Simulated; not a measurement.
Straining SnP

Method: DFT PBE, scalar-relativistic, plane waves, PAW. Run with 420 eV cutoff, 10×10×8 k-mesh, Gaussian smearing of 0.10 eV, no spin polarisation.

The relaxed crystal:

```
Sn P
1.0
     2.79565    2.79565    0.00000
    -2.79565    2.79565    0.00000
     0.00000    0.00000    5.59129
Sn P
2 2
Cartesian
  0.0000 2.7956 0.0000
  0.0000 0.0000 2.7956
  0.0000 0.0000 0.0000
  0.0000 2.7956 2.7956
```

Deformation: all cell vectors scaled alike, the atoms relaxed, all within the symmetry that the strain leaves. Energies are extrapolated to zero smearing. Stress is positive in compression, on the Cartesian axes of the cell above. On this cell's mesh the reference holds a stress of up to 0.17 GPa.

```csv
strain (%),ΔE (meV/atom),a (Å),b (Å),c (Å),σxx (GPa),σyy (GPa),σzz (GPa)
-3.0,47.2,3.835,3.835,5.424,8.37,8.37,8.59
-2.0,20.7,3.875,3.875,5.479,5.21,5.21,5.39
-1.0,5.2,3.914,3.914,5.535,2.48,2.48,2.61
+0.0,0.0,3.954,3.954,5.591,0.07,0.07,0.17
+1.0,4.0,3.993,3.993,5.647,-2.01,-2.01,-1.93
+2.0,16.3,4.033,4.033,5.703,-3.79,-3.79,-3.72
+3.0,35.8,4.072,4.072,5.759,-5.29,-5.29,-5.24
```

Run times: 7 of the runs behind this (PBE single point; inputs of 4 atoms) took 9.9 to 15 s of wall time each (median 11 s), on one thread (processor not recorded). The program was a development build.
